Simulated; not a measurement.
Runs of the program on FeNi (Tetrataenite). The structure is tetragonal, space group P4/mmm (No. 123). Conventional cell: a = 2.533 Å, b = 2.533 Å, c = 3.582 Å, α = 90.00°, β = 90.00°, γ = 90.00°. Ni (site symmetry 4/mmm) is surrounded by 8 Fe at 2.53 Å and 4 Ni at 2.53 Å. Fe (site symmetry 4/mmm) has 8 Ni at 2.53 Å and 4 Fe at 2.53 Å as nearest neighbours.

| spin | k mesh | gap on the mesh (eV) | pressure (GPa) | moment (μB) |
| --- | --- | --- | --- | --- |
| collinear, random start | 10 × 10 × 8 | none | -2.5 | 3.31 |
| collinear, ferrimagnetic start | 10 × 10 × 8 | none | -2.5 | 3.31 |
| collinear, ferromagnetic start | 10 × 10 × 8 | none | -2.5 | 3.31 |
| non-collinear, random start | 8 × 8 × 6 | none | -2.4 | 3.35 |
| off | 10 × 10 × 8 | none | (a) | - |

Alike in all rows: task single point; level PBE; potentials or basis built-in PAW; cell as given; cutoff (eV) 420; smearing fermi-dirac 0.05 eV.

Problem. Estimate the missing entries.

Solution. (a) -16.9.

Caveats: the starting moments weren't kept (some runs).

A gap of «none» marks a metal or a gap under the smearing width.

Run times: 5 timed runs behind this (PBE single point; inputs of 2 atoms) needed 0.74 to 7.1 s of wall time each (median 3.6 s), on 2 threads of Intel Xeon 6975P-C (Granite Rapids). The hosts were shared, and the program was a development build.
